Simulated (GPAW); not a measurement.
Crystal: Zr.

```
Zr
1.0
    -1.81000    1.81000    1.81000
     1.81000   -1.81000    1.81000
     1.81000    1.81000   -1.81000
Zr
1
Direct
  0.00000 0.00000 0.00000
```

This isn't the form of Zr at room conditions, which is hcp.

Base run:

- Program: GPAW 26.7.0
- Functional: PBE
- Potentials or basis: GPAW PAW data sets (gpaw-data 1.2.1)
- Cutoff: 600 eV
- Basis: pw
- k mesh: 10 × 10 × 10
- Occupations: fermi-dirac, width 0.05 eV
- Spin: no spin polarisation
- Hubbard terms: Zr d U = 6 eV

Its results: band gap on the k mesh none (metal or under the smearing width); pressure 15.4 GPa.

**Question.** The run is repeated on the same cell with these changes: hubbard terms from Zr d U = 6 eV to Zr d U = 8 eV. What comes out?

**Answer.** Band gap on the k mesh none (metal or under the smearing width); pressure 24.4 GPa.

Caveats: U without spin polarisation on a metal has little footing; the U is typed as a test and isn't derived for this compound.

Timing: of two timed runs behind this (PBE+U single point), the shorter needed 24 s of wall time and the longer 25 s, on one thread of Intel Xeon Platinum 8259CL (Skylake/Cascade Lake). The hosts were shared with other jobs.
